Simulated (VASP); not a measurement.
TlCl: relaxation of cell and atoms with PBE

Crystal: TlCl.

```
Tl Cl
1.0
     0.00000    3.21955    3.21955
     3.21955    0.00000    3.21955
     3.21955    3.21955    0.00000
Tl Cl
1 1
Direct
  0.00000 0.00000 0.00000
  0.50000 0.50000 0.50000
```

The cell comes from a database or a generator and needn't be the stable form of this composition.

- Program: VASP 6.6.1
- Task: relaxation of cell and atoms
- Functional: PBE
- Potentials or basis: VASP PAW PBE potentials, release 64 (Tl_d, Cl)
- Cutoff: 600 eV
- k mesh: 8 × 8 × 8
- Occupations: gaussian, width 0.02 eV
- Spin: no spin polarisation
- Dipole correction: no
- Further INCAR settings: ALGO = Normal; EDIFF = 1e-06; IBRION = 2; EDIFFG = -0.005; NSW = 100; ISIF = 3

| Item | Value |
| --- | --- |
| Relaxed volume | 34.78 Å³/atom |
| Relaxed cell | a = 4.616 Å, b = 4.616 Å, c = 4.616 Å, α = 60.00°, β = 60.00°, γ = 60.00° |
| Space group after relaxing (to 0.05 Å) | Fm-3m (No. 225) |
| Energy gained by relaxing | 3.6 meV/atom |
| Ionic steps | 4 |
| Pressure after relaxing | 0.0 GPa |
| Band gap on the k mesh | 2.56 eV, direct |

The path:
```
step  energy change (eV)  largest force (eV/Å)  pressure (GPa)  volume (Å³)
   1              0.0000                0.0000            0.84        66.74
   2             -0.0061                0.0000            0.30        68.46
   3             -0.0072                0.0000            0.05        69.36
   4             -0.0072                0.0000            0.01        69.55
```

Final structure:
```xyz
2
Lattice="0.0000 3.2641 3.2641 3.2641 0.0000 3.2641 3.2641 3.2641 0.0000" Properties=species:S:1:pos:R:3 pbc="T T T"
Tl    3.2641    3.2641    0.0000
Cl    3.2641    3.2641    3.2641
```

Levels at points of the mesh, in eV from the valence-band top:
```csv
k point,band 6,band 7,band 8,band 9,band 10,band 11,band 12,band 13,band 14
"(0.00, 0.00, 0.00)",-9.68,-3.92,-1.62,-1.62,-1.62,6.82,6.82,6.82,9.05
"(0.50, 0.00, 0.00)",-9.66,-4.77,-1.48,-1.48,0.00,2.56,4.85,4.85,9.42
"(0.50, 0.50, 0.00)",-9.58,-3.44,-2.74,-2.04,-2.04,4.99,6.17,6.17,6.68
```

Wall time 45 s on 1 thread of AMD EPYC 9R45 (Zen 5), on a shared host, peak memory 0.2 GiB.

Caveat: spin-orbit coupling is left out, which as a rule narrows the gap of such compounds by several tenths of an eV. A k mesh can miss the band edges.
